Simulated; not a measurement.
LaGe3Ir:

```
Ir La Ge
1.0
    -2.22362    2.22362    5.05176
     2.22362   -2.22362    5.05176
     2.22362    2.22362   -5.05176
Ir La Ge
1 1 3
Direct
  0.23877 0.23877 0.00000
  0.57853 0.57853 0.00000
  0.00049 0.00049 0.00000
  0.84263 0.34263 0.50000
  0.34263 0.84263 0.50000
```

The cell is a database's computed one.

Base run:

* Program: an electronic-structure code
* Functional: PBEsol
* Potentials or basis: built-in PAW
* Cutoff: 420 eV (not typed: the program's choice for these potentials)
* k mesh: 8 × 8 × 8
* Occupations: fermi-dirac, width 0.05 eV
* Spin: no spin polarisation
* Hubbard terms: Ir d U = 2 eV, La f U = 2 eV

Its results: band gap on the k mesh none (metal or under the smearing width); pressure -2.2 GPa; largest force 0.066 eV/Å.

The run is repeated on the same cell with these changes: hubbard terms from Ir d U = 2 eV, La f U = 2 eV to Ir d U = 6 eV, La f U = 6 eV. What comes out?

Band gap on the k mesh none (metal or under the smearing width); pressure -1.6 GPa; largest force 0.195 eV/Å.

Caveats: the magnetic or orbital state may not be the lowest; spin-orbit coupling is left out, which moves the levels of the heavy elements; U without spin polarisation on a metal has little footing; the PAW data sets come from PBE, with cores solved anew for the run's functional, which leaves a small shift of forces and pressure; the U is typed as a test and isn't derived for this compound.

Of two timed runs behind this (PBEsol+U band structure; inputs of 5 atoms), the shorter took 72 s of wall time and the longer 77 s, on one thread of Intel Xeon at 2.3 GHz. Launch command: `dft run input.yaml --threads 1 --pin off --max-ram 3584MiB --backend cpu --events-out ev --progress --plain --runs-dir out`. The hosts were shared, and the program was a development build.
